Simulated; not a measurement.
# NbRh: the effect of functional

The system is NbRh.

```
Rh Nb
1.0
     2.86082    0.00000    0.00000
     0.00000    2.86082    0.00000
     0.00000    0.00000    3.83423
Rh Nb
1 1
Direct
  0.50000 0.50000 0.50000
  0.00000 0.00000 0.00000
```

The cell isn't the ideal one: volume scaled by 1.02.

Alike in all runs:

| Quantity | Value |
| --- | --- |
| Program | unnamed code |
| Task | single point |
| Potentials or basis | all-electron LAPW, scalar-relativistic |
| Basis error allowed | 0.001 eV/atom |
| k mesh | 9 × 9 × 7 |
| Occupations | fermi-dirac, width 0.05 eV |
| Spin | no spin polarisation |

```tsv
functional	cutoff	pressure (GPa)
LDA	243 eV (chosen from the basis error)	?
PBEsol	244 eV (chosen from the basis error)	-5.6
r2SCAN	244 eV (chosen from the basis error)	-1.1
```

Task: What does the run with functional LDA give?

Result: Pressure -10.4 GPa.

Wall time of the runs with 2 atoms in the input: PBEsol single point, 16 s; LDA single point, 19 s; r2SCAN single point, 22 s. They ran on one thread of AMD EPYC 7R43 (Zen 3). This isn't a like-for-like benchmark. The hosts were shared with other jobs. The program was a development build.
